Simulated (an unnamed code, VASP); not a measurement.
# Cross-check of PC63 (substitutional P in diamond) between VASP and the unnamed code, part 4 of 4

Aim: how closely do two programs agree when they are given the same cell, functional and k mesh? Of the first pair: The cell is taken from a series of runs on this material, whose earlier steps may have relaxed, scaled, displaced or heated it; both programs get it as it stands.

VASP 6.6.1 and the unnamed code.

So far. Step 3 (VASP: single point, PBE, pair 1): The run ends at a pressure of 5.48 GPa, with forces up to 0.28 eV/Å. Step 6 (VASP: single point, PBE, start cell, pair 2): The run ends at a pressure of 17.43 GPa, with forces up to 12 eV/Å.

### Step 9. VASP: single point, PBE, pair 3

Level of this step: PBE, spin-polarised from a ferromagnetic start; plane waves and PAW (C, P) (VASP).

The same cell, functional, mesh and smearing now go to VASP, with its own data sets.

File INCAR:

```
SYSTEM = PC63
PREC = Accurate
ENCUT = 520
EDIFF = 1E-06
NELM = 200
ISMEAR = -1
SIGMA = 0.01
LREAL = Auto
ALGO = Normal
GGA = PE
NBANDS = 176
ISPIN = 2
MAGMOM = 0 0 0 0.03 0 0 0 0 0 0 0.01 0 0 0 0 0 0 0 0.01 0 0 0 0 0 0 0.01 0.01 0 0 0.01 0 0 0 0 0.01 0 0 0 0 0 0.01 0 0.01 0 0.01 0 0 0.01 0 0 0.01 0.01 0 0 0 0 0 0 0 0 0 0 0 0.06
LORBIT = 11
LWAVE = .FALSE.
LCHARG = .FALSE.
ISIF = 2
ISYM = 0
NUPDOWN = 1
LASPH = .TRUE.
GGA_COMPAT = .FALSE.
KPAR = 4
```

File POSCAR:

```
PC63
1.0
    7.1334800000      0.0000000000      0.0000000000
    0.0000000000      7.1334800000      0.0000000000
    0.0000000000      0.0000000000      7.1334800000
C P
63 1
Direct
    0.9980879620      0.9995271156      0.2492104313
    0.9980828022      0.2510274384      0.9977207070
    0.2495882848      0.9995219558      0.9977207070
    0.2396503065      0.2410894601      0.2392667688
    0.1216652226      0.1231043761      0.3741954061
    0.1216669784      0.3760204552      0.1212924712
    0.3745813016      0.1231061320      0.1212924712
    0.9992497164      0.0006888699      0.7487693679
    0.9981442304      0.2506597322      0.4989568128
    0.2492205787      0.9995833839      0.4989568128
    0.2488685872      0.2503077408      0.7497435561
    0.1243064946      0.1257456482      0.8739544532
    0.1188806477      0.3772742953      0.6278893820
    0.3758351417      0.1203198012      0.6278893820
    0.3741929164      0.3756320700      0.8742033444
    0.9981544376      0.5007911992      0.2488389604
    0.9992562339      0.7505783864      0.9988906510
    0.2492200811      0.5007902509      0.9977822680
    0.2488774374      0.7515535735      0.2484935176
    0.1188844297      0.6297130710      0.3754538310
    0.1243126754      0.8757527446      0.1239425349
    0.3758361648      0.6297178002      0.1185144583
    0.3741958479      0.8760157228      0.3738032006
    0.9968768429      0.5004586101      0.7507587226
    0.9968729952      0.7525882715      0.4986313283
    0.2324664374      0.5137471473      0.5119228353
    0.2479914158      0.7532305794      0.7514066079
    0.1238394090      0.6266030167      0.8742898550
    0.1238386132      0.8761049989      0.6247793502
    0.3731439395      0.6285910777      0.6267696798
    0.3744377399      0.8763320417      0.8745208212
    0.4993520456      0.9995935912      0.2488389604
    0.4993510973      0.2506592347      0.9977822680
    0.7491392328      0.0006953874      0.9988906510
    0.7501144200      0.2503165909      0.2484935176
    0.6282739174      0.1203235832      0.3754538310
    0.6282786466      0.3772753184      0.1185144583
    0.8743135911      0.1257518290      0.1239425349
    0.8745765693      0.3756350014      0.3738032006
    0.4990194566      0.9983159964      0.7507587226
    0.5123079937      0.2339055910      0.5119228353
    0.7511491180      0.9983121487      0.4986313283
    0.7517914258      0.2494305694      0.7514066079
    0.6251638632      0.1252785625      0.8742898550
    0.6271519241      0.3745830931      0.6267696798
    0.8746658453      0.1252777667      0.6247793502
    0.8748928882      0.3758768934      0.8745208212
    0.5123165791      0.5137557327      0.2320929372
    0.4990244303      0.7525870586      0.9965080566
    0.7511479050      0.5004635838      0.9965080566
    0.7517907788      0.7532299323      0.2476198823
    0.6271615066      0.6286006602      0.3727543236
    0.6251659566      0.8761063072      0.1234730670
    0.8746671537      0.6266051101      0.1234730670
    0.8748968666      0.8763360202      0.3740557822
    0.4986037787      0.5000429322      0.7481861792
    0.4986041600      0.7500074658      0.4982152662
    0.7485683122      0.5000433135      0.4982152662
    0.7485110319      0.7499501855      0.7481415570
    0.6244334107      0.6258725642      0.8729023347
    0.6244330180      0.8747051156      0.6240462052
    0.8732659621      0.6258721716      0.6240462052
    0.8742407535      0.8756799070      0.8738850751
    0.3806963420      0.3821354955      0.3802838730
```

File KPOINTS:

```
Points of the shifted mesh
8
Reciprocal
 0.2500000000  0.2500000000  0.2500000000 1
 0.2500000000  0.2500000000  0.7500000000 1
 0.2500000000  0.7500000000  0.2500000000 1
 0.2500000000  0.7500000000  0.7500000000 1
 0.7500000000  0.2500000000  0.2500000000 1
 0.7500000000  0.2500000000  0.7500000000 1
 0.7500000000  0.7500000000  0.2500000000 1
 0.7500000000  0.7500000000  0.7500000000 1
```

Potentials, in the order of the species: C and P (PBE family, release 64).

Launch:

```
mpirun -np 8 vasp_std
```

Numbers of over 12 decimals in the logs are rounded to 6 here.

The program printed:

```text
[banner, memory and clock lines left out]
running    8 mpi-ranks, on    1 nodes
[...]
[... a notice as in an earlier step ...]

 LDA part: xc-table for (Slater+PW92), standard interpolation
 POSCAR, INCAR and KPOINTS ok, starting setup
[...]
entering main loop
       N       E                     dE             d eps       ncg     rms          rms(c)
DAV:   1     0.814810644965E+03    0.81481E+03   -0.13631E+05  5640   0.143E+03
DAV:   2    -0.525158181629E+03   -0.13400E+04   -0.12759E+04  6928   0.284E+02
DAV:   3    -0.591731177178E+03   -0.66573E+02   -0.65885E+02  7168   0.599E+01
DAV:   4    -0.592973838115E+03   -0.12427E+01   -0.12368E+01  7192   0.816E+00
[...]
DAV:  14    -0.571138239905E+03   -0.20662E-04   -0.14305E-05  6472   0.111E-02    0.118E-02
DAV:  15    -0.571138245176E+03   -0.52712E-05   -0.54374E-06  6088   0.659E-03    0.621E-03
DAV:  16    -0.571138245525E+03   -0.34877E-06   -0.45583E-07  3856   0.206E-03
   1 F= -.57113825E+03 E0= -.57113825E+03  d E =-.279869E-06  mag=     1.0000
```

Hardware: 8 MPI ranks of Intel Xeon Platinum 8488C (Sapphire Rapids), shared host.

OUTCAR, selected parts (step 9):

```text
  FREE ENERGIE OF THE ION-ELECTRON SYSTEM (eV)
  ---------------------------------------------------
  free  energy   TOTEN  =      -571.1382455247 eV

  energy  without entropy=     -571.1382452448  energy(sigma->0) =     -571.13824538

 magnetization (x)
# of ion       s       p       d       tot
------------------------------------------
    1        0.000  -0.000   0.000  -0.000
    2        0.000  -0.000   0.000  -0.000
    3        0.000  -0.000   0.000  -0.000
    4        0.018   0.020   0.000   0.038
    5        0.001   0.001   0.000   0.002
    6        0.001   0.001   0.000   0.002
    7        0.001   0.001   0.000   0.002
    8        0.000   0.000   0.000   0.000
    9        0.000   0.000   0.000   0.001
   10        0.000   0.000   0.000   0.001
   11        0.009   0.005   0.000   0.014
   12        0.001   0.000   0.000   0.002
   13        0.002   0.004   0.000   0.005
[...]
--------------------------------------------------
tot          0.166   0.203   0.000   0.369

[... 1 part as in an earlier step ...]
```

The run ends at a pressure of 12.77 GPa, with forces up to 0.45 eV/Å.

### Step 10. Differences

What differs besides the data sets and the points named for the pairs above, as far as they apply: site moments are counted in spheres of each program's own size. Total energies have different zeros and are not compared.

Both answers:

```tsv
quantity	unnamed code	VASP	difference
total moment, fixed by the input (μB)	1.00	1.00	0.00
moment on P64 (μB)	0.06	0.08	-0.02
```

Forces on 7 of the 64 atoms, those with the largest forces and the largest differences (eV/Å; atoms numbered as in POSCAR):

```tsv
atom	unnamed code x, y, z	VASP x, y, z
C26	0.362, -0.101, -0.100	0.395, -0.147, -0.149
C27	0.291, 0.097, 0.098	0.291, 0.091, 0.096
C41	-0.097, 0.361, -0.098	-0.152, 0.399, -0.148
C43	0.095, 0.290, 0.098	0.087, 0.292, 0.092
C48	-0.097, -0.100, 0.359	-0.145, -0.147, 0.396
C51	0.098, 0.098, 0.289	0.098, 0.094, 0.288
C59	0.152, 0.153, 0.151	0.162, 0.155, 0.158
```

The forces differ by 12 meV/Å r.m.s., which is 11.0 % of the r.m.s. force of 0.113 eV/Å (both taken over all components).

### Step 11. Results

| Quantity | Value |
| --- | --- |
| r.m.s. force difference (single point, PBE, pair 1) | 12 meV/Å |
| r.m.s. force difference (single point, PBE, start cell, pair 2) | 1.4 % of the r.m.s. force |
| r.m.s. force difference (single point, PBE, pair 3) | 12 meV/Å |

What this shows: The r.m.s. force difference is 12 meV/Å (single point, PBE, pair 3), at about the 12 meV/Å picked in this series as the mark of a large difference. What causes the difference of the single point, PBE, pair 3 pair stays open here. 1 further pair of this series is not shown here. How closely two codes agree says nothing of how well the functional describes the real material.

[Lines on the potential files, build, host, timing and source positions are cut from VASP's logs without a mark.]

[Logs are printed without paths, hosts, clocks, repeated set-up lines and the standing remarks that a program may print on its own settings, such as how far it seeks lower states.]

[Hosts, paths, dates, database ids (printed as entryN), source tags and the programs' standing remarks are cut or masked in the printed files.]

[VASP runs that did not converge can be left out without a line of their own.]
